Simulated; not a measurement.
## InGaAs2: a faulty run and its cure

Intended: InGaAs2, PBE, plane waves and PAW. The input:

```yaml
crystal:
  lattice:
    - [3.9956669222, 2.3068993732, 13.0400803385]
    - [-3.9956669222, 2.3068993732, 13.0400803385]
    - [0.0, -4.6137987462, 13.0400803385]
  atoms:
    - { symbol: In, position: [0.624858, 0.624858, 0.624858] }
    - { symbol: Ga, position: [0.124789, 0.124789, 0.124789] }
    - { symbol: As, position: [0.00475, 0.00475, 0.00475] }
    - { symbol: As, position: [0.495604, 0.495604, 0.495604] }
basis:
  ecutwfc: 420
kpoints:
  mp_grid: { grid: [3, 3, 3] }
hamiltonian:
  xc: pbe
scf:
  occupations: { method: gaussian, width: 0.1 }
  max_iter: 74
output:
  forces: true
  stress: true
  eigenvalues: true
```

Command:

```bash
dft run input.yaml --threads 1 --pin off --max-ram 2560MiB --backend cpu --events-out ev --progress --plain --runs-dir out
```

The program printed (HF is the Harris–Foulkes energy, dr2 the density residual in eV):

```text
Pseudopotential: In, paw, valence charge 13, recommended cutoff 420 eV (normal)
Pseudopotential: Ga, paw, valence charge 13, recommended cutoff 420 eV (normal)
Pseudopotential: As, paw, valence charge 15, recommended cutoff 420 eV (normal)
Crystal: 4 atoms, lattice volume = 721.190 Å³
Basis set: ecut = 420 eV, 14149 PW (Γ), FFT grids on a1−a3, a2−a3, a3, exchange–correlation on 108×108×192 points (8 copies of the dense FFT grid, shifted against one another)
Bands: 34, of which v1, the nominal top of the filled ones, is band 28 counted from 1 (27 counted from 0)
Symmetry: 6 space group operations
Space group: R3m (ITA 160), of the structure as read, at distance tolerance 9.0e-5 Å
k-points: 6 of 27 (time reversal used)
Initial density: superposition of atomic densities, corrected by the library's trained network
SCF iter   1: HF=-19083.961911 eV  Δρ=2.28e-2  dr2=3.31e1
SCF iter   2: HF=-19116.717381 eV  Δρ=4.35e-2  dr2=1.32e2  recentre
SCF iter   3: HF=-19087.750126 eV  Δρ=3.24e-2  dr2=6.01e1
SCF iter   4: HF=-19086.595334 eV  Δρ=2.91e-2  dr2=5.05e1
   ...
SCF iter  25: HF=-19082.360093 eV  Δρ=2.59e-6  dr2=1.24e-7
SCF iter  26: HF=-19082.360093 eV  Δρ=1.45e-6  dr2=1.05e-7
SCF iter  27: F=-19082.360093 eV  HF=-19082.360093 eV  Δρ=6.56e-7  dr2=3.55e-8
SCF 1 converged in 27 iterations: F = -19082.360093 eV  dr2 = 3.55e-8
SCF converged after 27 iterations
Free energy (F): -19082.360093 eV
E sigma→0 (E₀):  -19082.250006 eV
Entropy (-TS):   -0.220175 eV (-55.044 meV/atom)
Fermi energy:    -2.340394 eV
--- Forces (eV/Å), atoms counted from 1 ---
  atom   1  In     0.00000000     0.00000000     0.06469601
  atom   2  Ga     0.00000000    -0.00000000    -0.09678137
  atom   3  As    -0.00000000     0.00000000     0.02563856
  atom   4  As    -0.00000000     0.00000000     0.00644472
--- Stress (GPa, compression-positive) ---
       -0.753500      -0.000000       0.000000
       -0.000000      -0.753500      -0.000000
        0.000000      -0.000000      -0.795911
  P = ⅓ Tr σ = -0.7676 GPa (-7.676 kbar)
```

Task: The run converged, but its numbers aren't those of the intended crystal and state. Why?

Result: The fault is lattice vectors in bohr read as angstrom. Every length is 1.89 times too long, so the atoms are nearly free. The cure is the vectors in angstrom.

Fix (which also takes the mesh and iteration limit of the reference run):

```diff
 crystal:
   lattice:
-    - [3.9956669222, 2.3068993732, 13.0400803385]
-    - [-3.9956669222, 2.3068993732, 13.0400803385]
-    - [0.0, -4.6137987462, 13.0400803385]
+    - [2.1144150349, 1.2207580896, 6.9005105933]
+    - [-2.1144150349, 1.2207580896, 6.9005105933]
+    - [0.0, -2.4415161791, 6.9005105933]
 kpoints:
-  mp_grid: { grid: [3, 3, 3] }
+  mp_grid: { grid: [12, 12, 12] }
 scf:
-  max_iter: 74
```

The mended run converges, with a pressure of -0.09 GPa, a largest force of 0.058 eV/Å. The faulty run's energy lay 2.99 eV per atom higher.

Time of the mended run: 82 s on 1 thread of Arm Neoverse V1, with other jobs on the host, peak memory 0.69 GiB.